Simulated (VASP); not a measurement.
# LiBr (Fm-3m) in VASP: single point with r2SCAN

Aim: the single point of LiBr with r2SCAN.

All numbers are computed with VASP 6.6.1; they aren't measurements. Logs are shortened: lines on timing, memory, paths and dates and some standing lists are left out, and cuts for length are marked.

## Step 1: The crystal as given

It takes space group Fm-3m (No. 225, cubic). The conventional cell has a = 5.412 Å, b = 5.412 Å, c = 5.412 Å, α = 90.00°, β = 90.00°, γ = 90.00°. Li (site symmetry m-3m) has 6 Br at 2.71 Å as nearest neighbours. Br (site symmetry m-3m) has 6 Li at 2.71 Å as nearest neighbours.

The cell comes from a database or a generator and needn't be the stable form of this composition.

## Step 2: Single point, r2SCAN

The input, POSCAR:

```
LiBr
1.0
    0.0000000000      2.7059846833      2.7059846833
    2.7059846833      0.0000000000      2.7059846833
    2.7059846833      2.7059846833      0.0000000000
Li Br
1 1
Direct
    0.0000000000      0.0000000000      0.0000000000
    0.5000000000      0.5000000000      0.5000000000
```

The input, INCAR.step1:

```
SYSTEM = LiBr
  PREC = Accurate
  ENCUT = 520
  ISMEAR = -1
  SIGMA = 0.01
  LREAL = .FALSE.
  LASPH = .TRUE.
  NELM = 100
  ISYM = 0
  NBANDS = 12
  GGA = PE
  ALGO = Normal
  EDIFF = 1E-4
  LWAVE = .TRUE.
  LCHARG = .FALSE.
```

The input, INCAR.step2:

```
SYSTEM = LiBr
  PREC = Accurate
  ENCUT = 520
  EDIFF = 1E-6
  ISMEAR = -1
  SIGMA = 0.01
  LREAL = .FALSE.
  LASPH = .TRUE.
  NELM = 100
  ALGO = Normal
  ISIF = 2
  LWAVE = .FALSE.
  LCHARG = .FALSE.
  METAGGA = R2SCAN
  LMIXTAU = .TRUE.
  ISYM = 0
  NBANDS = 12
  ISTART = 1
```

The input, KPOINTS:

```
Automatic mesh
0
Gamma
  6 6 6
  0.5 0.5 0.5
```

Potentials or basis: VASP PAW PBE potentials, release 64 (Li_sv, Br).

Command:

```
cat potpaw_PBE.64/Li_sv/POTCAR potpaw_PBE.64/Br/POTCAR > POTCAR
cp INCAR.step1 INCAR
mpirun -np 1 vasp_std > vasp.out
cp INCAR.step2 INCAR
mpirun -np 1 vasp_std > vasp.out
```

OUTCAR:

```text
SYSTEM = LiBr
   PREC = Accurate
   ENCUT = 520
   EDIFF = 1E-6
   ISMEAR = -1
   LREAL = .FALSE.
   LASPH = .TRUE.
   NELM = 100
   ISIF = 2
   METAGGA = R2SCAN
   ISYM = 0
   ISTART = 1

 ion  position               nearest neighbor table
   1  0.000  0.000  0.000-
   2  0.500  0.500  0.500-

IMPORTANT INFORMATION: All symmetrisations will be switched off!
NOSYMM: (Re-)initialisation of all symmetry stuff for point group C_1.

----------------------------------------------------------------------------------------

                                     Primitive cell

  volume of cell :      39.6284

  direct lattice vectors                    reciprocal lattice vectors
     0.000000000  2.705984683  2.705984683    -0.184775621  0.184775621  0.184775621
     2.705984683  0.000000000  2.705984683     0.184775621 -0.184775621  0.184775621
     2.705984683  2.705984683  0.000000000     0.184775621  0.184775621 -0.184775621

  length of vectors
     3.826840239  3.826840239  3.826840239     0.320040763  0.320040763  0.320040763

  position of ions in fractional coordinates (direct lattice)
     0.000000000  0.000000000  0.000000000
     0.500000000  0.500000000  0.500000000

  ion indices of the primitive-cell ions
   primitive index   ion index
                 1           1
                 2           2

----------------------------------------------------------------------------------------

 KPOINTS: Automatic mesh

Automatic generation of k-mesh.
 Grid dimensions read from file:
 generate k-points for:    6    6    6

 Generating k-lattice:

  Cartesian coordinates                     Fractional coordinates (reciprocal lattice)
    -0.030795937  0.030795937  0.030795937     0.166666667  0.000000000  0.000000000
     0.030795937 -0.030795937  0.030795937     0.000000000  0.166666667  0.000000000
     0.030795937  0.030795937 -0.030795937     0.000000000  0.000000000  0.166666667

  Length of vectors
     0.053340127  0.053340127  0.053340127

  Shift w.r.t. Gamma in fractional coordinates (k-lattice)
     0.500000000  0.500000000  0.500000000

 Subroutine IBZKPT returns following result:
 ===========================================

 Found    432 irreducible k-points:

 Following reciprocal coordinates:
            Coordinates               Weight
  0.083333  0.083333  0.083333      2.000000
  0.083333  0.000000  0.000000      2.000000
  0.000000  0.000000 -0.083333      2.000000
  0.000000  0.083333  0.000000      2.000000
  0.250000  0.083333  0.083333      2.000000
  0.083333  0.250000  0.083333      2.000000
[... 16 lines left out ...]
  0.000000  0.333333 -0.083333      2.000000
  0.333333  0.000000 -0.083333      2.000000
 [... further k-points ...]
   k-points           NKPTS =    432   k-points in BZ     NKDIM =    432   number of bands    NBANDS=     12
   number of dos      NEDOS =    301   number of ions     NIONS =      2
   total plane-waves  NPLWV =  21952
   dimension x,y,z NGX =    28 NGY =   28 NGZ =   28
   dimension x,y,z NGXF=    56 NGYF=   56 NGZF=   56
   ions per type =               1   1
   NGX,Y,Z   is equivalent  to a cutoff of  12.16, 12.16, 12.16 a.u.
   NGXF,Y,Z  is equivalent  to a cutoff of  24.33, 24.33, 24.33 a.u.
 SYSTEM =  LiBr
   PREC   = accura    normal or accurate (medium, high low for compatibility)
   ISTART =      1    job   : 0-new  1-cont  2-samecut
   ICHARG =      0    charge: 1-file 2-atom 10-const
   ISPIN  =      1    spin polarized calculation?
   LNONCOLLINEAR =      F non collinear calculations
   LSORBIT =      F    spin-orbit coupling
   LASPH  =      T    aspherical Exc in radial PAW
   ENCUT  =  520.0 eV  38.22 Ry    6.18 a.u.   7.12  7.12  7.12*2*pi/ulx,y,z
   NELM   =    100;   NELMIN=  2; NELMDL=  0     # of ELM steps
   EDIFF  = 0.1E-05   stopping-criterion for ELM
   LREAL  =      F    real-space projection
   EDIFFG = 0.1E-04   stopping-criterion for IOM
   NSW    =      0    number of steps for IOM
   IBRION =     -1    ionic relax: 0-MD 1-quasi-New 2-CG
   NFREE  =      0    steps in history (QN), initial steepest desc. (CG)
   ISIF   =      2    stress and relaxation
   ISYM   =      0    0-nonsym 1-usesym 2-fastsym
   POTIM  = 0.5000    time-step for ionic-motion
   TEBEG  =    0.0;   TEEND  =   0.0 temperature during run
   PSTRESS=    0.0 pullay stress
   NELECT =      10.0000    total number of electrons
   NUPDOWN=      -1.0000    fix difference up-down
   EMIN   =  10.00;   EMAX   =-10.00  energy-range for DOS
   EFERMI =   0.00;   METHOD = LEGACY
   ISMEAR =    -1;   SIGMA  =   0.01  broadening in eV -4-tet -1-fermi 0-gaus
   EFERMI_NEDOS =   21; number of points for ismear=-14 and -15
   IALGO  =     38    algorithm
   IMIX   =      4    mixing-type and parameters
     AMIX     =   0.40;   BMIX     =  1.00
     AMIX_MAG =   1.60;   BMIX_MAG =  1.00
  volume/ion in A,a.u.               =      19.81       133.71
  Fermi-wavevector in a.u.,A,eV,Ry     =   1.034521  1.954962 14.561426  1.070235
  Thomas-Fermi vector in A             =   2.168821
   LORBIT       =      0    0 simple, 1 ext, 2 COOP (PROOUT), +10 PAW based schemes
   METAGGA = R2SCAN    functional components
   LHFCALC =     F    Hartree Fock is set to
   AEXX    =    0.0000 exact exchange contribution
   IVDW    =     0    specifies the selected vdW correction
   LEPSILON=     F    determine dielectric tensor
   LRPA    =     F    only Hartree local field effects (RPA)
 non-spin polarized calculation
  energy-cutoff  :      520.00
  volume of cell :       39.63
 maximum number of plane-waves:      1077
   NGX = 15   NGY = 15   NGZ = 15

 number of electron       9.9999986 magnetization

 Free energy of the ion-electron system (eV)
  ---------------------------------------------------
  ext. energy  EPLUGINS =         0.00000000
  ---------------------------------------------------
  free energy    TOTEN  =       -19.14990455 eV

  energy without entropy =      -19.14990455  energy(sigma->0) =      -19.14990455

 E-fermi :   0.5774     XC(G=0):  -9.0191

 val. band max:        0.2621770612   @ k =   0.0833   0.0833   0.0833
 cond. band min:       6.6672229696   @ k =   0.0000   0.0000  -0.0833
 fundamental gap:      6.4050459083
 Fermi energy:         0.5774041105

 k-point     1 :       0.0833    0.0833    0.0833
  band No.  band energies     occupation
      1     -45.3895      2.00000
      2     -13.7593      2.00000
      3      -0.0066      2.00000
      4       0.2622      2.00000
      5       0.2622      2.00000
      6       6.6672      0.00000
      7      11.1318      0.00000
      8      11.5813      0.00000
      9      11.5813      0.00000
     10      12.9167      0.00000
     11      12.9167      0.00000
     12      14.1738      0.00000

 k-point     2 :       0.0833    0.0000    0.0000
  band No.  band energies     occupation
      1     -45.3895      2.00000
      2     -13.7593      2.00000
      3      -0.0066      2.00000
      4       0.2622      2.00000
      5       0.2622      2.00000
      6       6.6672      0.00000
      7      11.1318      0.00000
      8      11.5814      0.00000
      9      11.5814      0.00000
     10      12.9166      0.00000
     11      12.9167      0.00000
     12      14.1736      0.00000

 k-point     3 :       0.0000    0.0000   -0.0833
  band No.  band energies     occupation
      1     -45.3895      2.00000
      2     -13.7593      2.00000
      3      -0.0066      2.00000
      4       0.2622      2.00000
      5       0.2622      2.00000
      6       6.6672      0.00000
      7      11.1318      0.00000
      8      11.5814      0.00000
      9      11.5814      0.00000
     10      12.9166      0.00000
     11      12.9167      0.00000
     12      14.1736      0.00000

 k-point     4 :       0.0000    0.0833    0.0000
  band No.  band energies     occupation
      1     -45.3895      2.00000
      2     -13.7593      2.00000
      3      -0.0066      2.00000
      4       0.2622      2.00000
      5       0.2622      2.00000
      6       6.6672      0.00000
      7      11.1318      0.00000
      8      11.5814      0.00000
      9      11.5814      0.00000
     10      12.9166      0.00000
     11      12.9167      0.00000
     12      14.1736      0.00000

 k-point     5 :       0.2500    0.0833    0.0833
  band No.  band energies     occupation
      1     -45.3892      2.00000
      2     -13.5973      2.00000
      3      -1.0064      2.00000
      4      -0.0958      2.00000
      5       0.2547      2.00000
      6       7.4638      0.00000
      7      10.3911      0.00000
      8      10.6823      0.00000
      9      11.0442      0.00000
     10      12.3639      0.00000
     11      13.9912      0.00000
     12      14.7473      0.00000
[... 228 lines left out ...]
      1     -45.3886      2.00000
      2     -13.3256      2.00000
      3      -2.3414      2.00000
      4      -0.2847      2.00000
      5       0.0730      2.00000
      6       7.2382      0.00000
      7       9.5125      0.00000
      8       9.6530      0.00000
      9      12.2355      0.00000
     10      14.5020      0.00000
     11      15.2253      0.00000
     12      16.5262      0.00000

 k-point    22 :       0.0833   -0.3333    0.0000
  band No.  band energies     occupation
      1     -45.3886      2.00000
      2     -13.3256      2.00000
      3      -2.3414      2.00000
      4      -0.2847      2.00000
      5       0.0730      2.00000
      6       7.2382      0.00000
      7       9.5126      0.00000
      8       9.6530      0.00000
      9      12.2355      0.00000
     10      14.5020      0.00000
     11      15.2252      0.00000
     12      16.5261      0.00000

 k-point    23 :       0.0000    0.3333   -0.0833
  band No.  band energies     occupation
      1     -45.3886      2.00000
      2     -13.3256      2.00000
      3      -2.3414      2.00000
      4      -0.2847      2.00000
      5       0.0730      2.00000
      6       7.2382      0.00000
      7       9.5126      0.00000
      8       9.6530      0.00000
      9      12.2355      0.00000
     10      14.5020      0.00000
     11      15.2252      0.00000
     12      16.5261      0.00000

 k-point    24 :       0.3333    0.0000   -0.0833
  band No.  band energies     occupation
      1     -45.3886      2.00000
      2     -13.3256      2.00000
      3      -2.3414      2.00000
      4      -0.2847      2.00000
      5       0.0730      2.00000
      6       7.2382      0.00000
      7       9.5126      0.00000
      8       9.6530      0.00000
      9      12.2355      0.00000
     10      14.5020      0.00000
     11      15.2252      0.00000
     12      16.5261      0.00000

 [... further k-points ...]

------------------------ aborting loop because EDIFF is reached ----------------------------------------

  FORCE on cell =-STRESS in cart. coord.  units (eV):
  Direction    XX          YY          ZZ          XY          YZ          ZX
  --------------------------------------------------------------------------------------
  -------------------------------------------------------------------------------------
  Total        0.2174946      0.2174946      0.2174946      0.0012131      0.0012131      0.0012131
  in kB        8.7933239      8.7933231      8.7933252      0.0490464      0.0490465      0.0490459
  external PRESSURE =       8.7933240 kB  Pullay stress =       0.0000000 kB

 VOLUME and BASIS-vectors are now :
 -----------------------------------------------------------------------------
  energy-cutoff  :      520.00
  volume of cell :       39.63
      direct lattice vectors                 reciprocal lattice vectors
     0.000000000  2.705984683  2.705984683    -0.184775621  0.184775621  0.184775621
     2.705984683  0.000000000  2.705984683     0.184775621 -0.184775621  0.184775621
     2.705984683  2.705984683  0.000000000     0.184775621  0.184775621 -0.184775621

 POSITION                                       TOTAL-FORCE (eV/Angst)
 -----------------------------------------------------------------------------------
      0.00000      0.00000      0.00000         0.000000      0.000000     -0.000000
      2.70598      2.70598      2.70598        -0.000000     -0.000000      0.000000
 -----------------------------------------------------------------------------------
    total drift:                                0.000000      0.000000     -0.000000

  FREE ENERGIE OF THE ION-ELECTRON SYSTEM (eV)
  ---------------------------------------------------
  free  energy   TOTEN  =       -19.1499045500 eV

  energy  without entropy=      -19.1499045500  energy(sigma->0) =      -19.14990455
```

Run time: 5.4 min. Hardware: 1 thread of Intel Xeon 6975P-C (Granite Rapids), shared host; peak memory 0.32 GiB.

What came out:

```yaml
Free_energy: -19.1499 eV
Band_gap_on_the_k_mesh: 6.41 eV, direct
```

Levels at points of the mesh, in eV from the valence-band top:
| k point | band 3 | band 4 | band 5 | band 6 | band 7 | band 8 |
| --- | --- | --- | --- | --- | --- | --- |
| (0.08, 0.08, 0.08) | -0.27 | 0.00 | 0.00 | 6.41 | 10.87 | 11.32 |

Caveat: the cutoff is under 1.25 times the usual one of these potentials, so pressure, stress and relaxed cells hold a basis-set (Pulay) error; the PAW data sets were made with another functional, which shifts forces and pressure a little.
